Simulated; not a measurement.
The system is MgSe.

```
Se Mg
1.0
     0.00000    2.96893    2.96893
     2.96893    0.00000    2.96893
     2.96893    2.96893    0.00000
Se Mg
1 1
Cartesian
  4.4534 4.4534 4.4534
  0.0000 0.0000 0.0000
```

The cell comes from a database or a generator and needn't be the stable form of this composition.

Base run:

* Program: an electronic-structure code
* Functional: r2SCAN
* Potentials or basis: all-electron LAPW, scalar-relativistic
* Cutoff: 226 eV
* Density cutoff: 902 eV
* Basis error allowed: 0.001 eV/atom
* k mesh: 8 × 8 × 8
* Occupations: fermi-dirac, width 0.05 eV
* Spin: no spin polarisation

Its results: band gap on the k mesh 3.36 eV, direct; pressure 0.2 GPa.

The run is repeated on the same cell with these changes: functional from r2SCAN to LDA. What comes out?

Band gap on the k mesh 2.40 eV, direct; pressure -1.6 GPa.

r2SCAN gives the wider gap, since meta-GGAs in the generalised Kohn-Sham scheme recover part of the derivative discontinuity.

Not every run made on this cell is shown here.

Wall times with 2 atoms in the input: LDA band structure, 15 s; r2SCAN band structure, 17 s. They ran on one thread of Intel Xeon at 2.7 GHz. Each time covers all that its run computed. The hosts were shared, so the times are rough. The program was a development build.
